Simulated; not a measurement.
## A point defect in NaCl

These are results of an electronic-structure code, DFT PBE, scalar-relativistic, plane waves, PAW, not measurements. Settings: 420 eV cutoff, 2×2×2 k-mesh, shifted by half a step, Gaussian smearing of 0.01 eV, collinear spin in charge 0 alone.

Host crystal, relaxed:

```cif
data_structure
_symmetry_space_group_name_H-M 'P 1'
_symmetry_Int_Tables_number 1
_cell_length_a 4.0251
_cell_length_b 4.0251
_cell_length_c 4.0251
_cell_angle_alpha 60.000
_cell_angle_beta 60.000
_cell_angle_gamma 60.000
_cell_volume 46.11
loop_
_atom_site_label
_atom_site_type_symbol
_atom_site_fract_x
_atom_site_fract_y
_atom_site_fract_z
_atom_site_occupancy
Na1 Na 0.00000 0.00000 0.00000 1
Cl1 Cl 0.50000 0.50000 0.50000 1
```

Supercell of 32 atoms, rows in host cell vectors: 1 -3 1; -3 1 1; 1 1 -3. Atoms relax at the host's cell, keeping the symmetry that the supercell leaves at the site. The cell is small, so energies carry finite-size errors of tenths of an eV. The host's Kohn–Sham gap is 5.00 eV. Atoms are taken from and returned to the elements' standard states.

The defect is an interstitial at (0.250, 0.250, 0.250) of the host cell.

```json
{"charge": "0", "E_f at the valence band top (eV)": "1.78", "moment (μB)": "0.50", "largest move (Å)": "0.37", "atoms near the site": "4 Cl at 2.30 Å, 4 Na at 2.84 Å"}
```

Fractional moments come from partly filled bands of the small cell.

**Question.** Which element is it? Judge by the nearest distance in charge 0 and covalent radii.
A. Li
B. O
C. Na
D. V
E. Tl

**Answer.** A. The nearest neighbour is Cl at 2.30 Å, and the summed covalent radii with Cl are 2.30 Å for Li, 2.68 Å for Na, 1.68 Å for O, 2.47 Å for Tl, 2.55 Å for V, so Li fits best. Bonds can miss such sums by a tenth of an ångström or more.

Cost: 6 of the runs behind this needed 2.2 s to 1.8 min of wall time each (median 5.1 s), on 1 to 4 threads of Arm Neoverse V1 or Arm Neoverse V2 (where recorded). Among them: PBE single point (32 atoms), 4.4 s on 4 threads; PBE relaxation (2 runs, 33 atoms), 24 s to 1.8 min each on 4 threads. Launch command of the longest: `dft run input.yaml --threads 4 --pin off --max-ram 6144MiB --backend cpu --events-out ev --progress --plain --runs-dir out`. This isn't a like-for-like benchmark. Some machines were shared with other jobs. The program was a development build.
